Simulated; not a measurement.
The system is EuFe2As2.

```
CELL_PARAMETERS angstrom
0.00000 2.77730 6.02950
2.74915 0.00000 6.02950
2.74915 2.77730 0.00000
ATOMIC_POSITIONS crystal
Eu 0.00000 0.00000 0.00000
As 0.63680 0.63680 0.36320
As 0.36320 0.36320 0.63680
Fe 0.25000 0.25000 0.25000
Fe 0.75000 0.75000 0.75000
```

| Property | Result |
| --- | --- |
| Program | unnamed code |
| Task | relaxation of cell and atoms |
| Functional | PBEsol |
| Potentials or basis | built-in PAW |
| Cutoff | 420 eV (not typed: the program's choice for these potentials) |
| k mesh | 7 × 7 × 7 |
| Occupations | fermi-dirac, width 0.05 eV |
| Spin | collinear spin, ferromagnetic start |
| Starting moments | [7.0, 0.0, 0.0, 3.0, 3.0] μB |

At the start: volume 18.41 Å³/atom.

Task: Where does the relaxation end?

Result: It ends after 9 steps and the volume is 16.02 Å³/atom (-13.0 %); space group I4/mmm (No. 139, to 0.05 Å); moment 6.79 μB per cell.

Step by step:
```csv
step,energy change (eV),largest force (eV/Å),volume (Å³)
1,0.0000,1.0457,92.07
2,-0.3321,0.9284,82.25
3,-0.4261,0.1691,81.92
4,-0.4952,0.5396,81.07
5,-0.5336,0.3835,80.70
6,-0.5467,0.0145,80.02
7,-0.5467,0.0061,80.14
8,-0.5467,0.0003,80.09
9,-0.5434,0.0002,80.09
```

Final structure:
```
Eu As Fe
1.0
     0.00000    2.77896    5.18548
     2.77886    0.00000    5.18548
     2.77886    2.77896    0.00000
Eu As Fe
1 2 2
Direct
  0.00000 0.00000 0.00000
  0.63793 0.63793 0.36207
  0.36207 0.36207 0.63793
  0.25000 0.25000 0.25000
  0.75000 0.75000 0.75000
```

Caveat: the plane-wave basis is chosen anew once the cell has moved, so the energies of steps on either side of that aren't comparable; without U or exact exchange the f levels are misplaced, which can close gaps and shift moments and volumes; only a ferromagnetic start was run, and an antiferromagnetic order may lie lower in energy; the PAW data sets come from PBE, with cores solved anew for the run's functional, which leaves a small shift of forces and pressure.

Time and hardware: the PBEsol cell relaxation behind this (5 atoms in its input) took 6.8 min of wall time on 2 threads of Arm Neoverse V1, with a peak memory of 0.99 GiB. Command: `dft run input.yaml --threads 2 --pin off --max-ram 5632MiB --backend cpu --events-out ev --progress --plain --runs-dir out`. The host was shared, and the program was a development build.
